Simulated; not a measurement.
O vacancy + O interstitial in EuNbO3

All numbers are calculated (PBEsol, collinear spin, no spin-orbit coupling; PAW set soft_2, 420 eV, k-mesh 4×4×4 shifted by half a step), not measured.

The relaxed host crystal (no gap at this level of theory):

```
Eu Nb O
1.0
     4.00839    0.00000    0.00000
     0.00000    4.00839    0.00000
     0.00000    0.00000    4.00839
Eu Nb O
1 1 3
Direct
  0.50000 0.50000 0.50000
  0.00000 0.00000 0.00000
  0.50000 0.00000 0.00000
  0.00000 0.50000 0.00000
  0.00000 0.00000 0.50000
```

Supercell of 20 atoms, rows of the matrix [[-1,1,1],[1,-1,1],[1,1,-1]] times the cell vectors; O vacancy at (0.500, 0.000, 0.000); O interstitial at (0.000, 0.500, -0.500) in fractions of the cell above. Atoms are relaxed at the host's cell, from a start shaken by 0.04 Å near the defect.

Distances from the empty O site (Å), by shell of the perfect crystal:

```csv
shell,perfect crystal,"relaxed, charge 0"
2 Nb,2.00,1.99 (1.96 to 2.03)
```

The largest move of an atom from its ideal place is 1.1 Å, so the cell rearranged and didn't merely relax.

```
charge  moment of the cell (μB)  gap of the cell on the mesh (eV)
     0                    26.88                              0.00
```

At charge 0 the unpaired electrons sit on atoms with moments (μB): 4 Eu of 6.49.

No formation energy is given, since most atoms moved, by that rearrangement or by a distortion of the host itself.

Caveats: 4f shell without a U, which puts 4f levels too near the Fermi level; open f or d shells may hold a state above the lowest; most atoms moved far, the host may distort by itself; small supercell, so energies and levels can be off by tenths of an eV; one random start near the defect, so other minima are possible.

Wall times, where recorded: PBEsol single point (20 atoms), 5.5 s; PBEsol cell relaxation (5 atoms), 7.5 s; PBEsol relaxation (20 atoms), 10 min. They ran on 8 threads of Intel Xeon 6975P-C (Granite Rapids). Launch command: `dft run input.yaml --threads 8 --pin off --max-ram 14336MiB --backend cpu --events-out ev --progress --plain --runs-dir out`. The times give a sense of scale, and aren't a controlled comparison. The machines were shared with other jobs. The program was a development build.
